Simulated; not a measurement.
# Sb2Ru: equation of state with PBE

Crystal: Sb2Ru.

```
CELL_PARAMETERS angstrom
5.95140 0.00000 0.00000
0.00000 6.67430 0.00000
0.00000 0.00000 3.17900
ATOMIC_POSITIONS crystal
Sb 0.31880 0.85900 0.50000
Sb 0.68120 0.14100 0.50000
Sb 0.81880 0.64100 0.00000
Sb 0.18120 0.35900 0.00000
Ru 0.50000 0.50000 0.50000
Ru 0.00000 0.00000 0.00000
```

```json
{
 "Program": "unnamed code",
 "Task": "equation of state",
 "Functional": "PBE",
 "Potentials or basis": "built-in PAW",
 "Cutoff": "420 eV",
 "Density cutoff": "1680 eV",
 "k mesh": "5 × 4 × 8",
 "Occupations": "fermi-dirac, width 0.05 eV",
 "Spin": "no spin polarisation"
}
```

```json
{
 "Equilibrium volume": "21.84 Å³/atom",
 "Bulk modulus at fixed shape and positions": "120 GPa",
 "Pressure derivative of the bulk modulus": "4.8"
}
```

Energy against volume, from the lowest point:
| volume (Å³/atom) | energy (meV/atom) |
| --- | --- |
| 19.783 | 87.64 |
| 20.204 | 53.14 |
| 20.625 | 28.08 |
| 21.046 | 11.46 |
| 21.467 | 2.37 |
| 21.888 | 0.00 |
| 22.308 | 3.63 |

All runs of the series together: 31 s on 2 threads of INTEL(R) XEON(R) PLATINUM 8581C CPU @ 2.30GHz (Emerald Rapids), on a shared host.

Caveat: the cell was scaled at fixed shape and fractional positions, which overstates the stiffness of a crystal with free parameters, most of all of layers and chains. The run has no spin-orbit coupling, so splittings on Sb are missing.
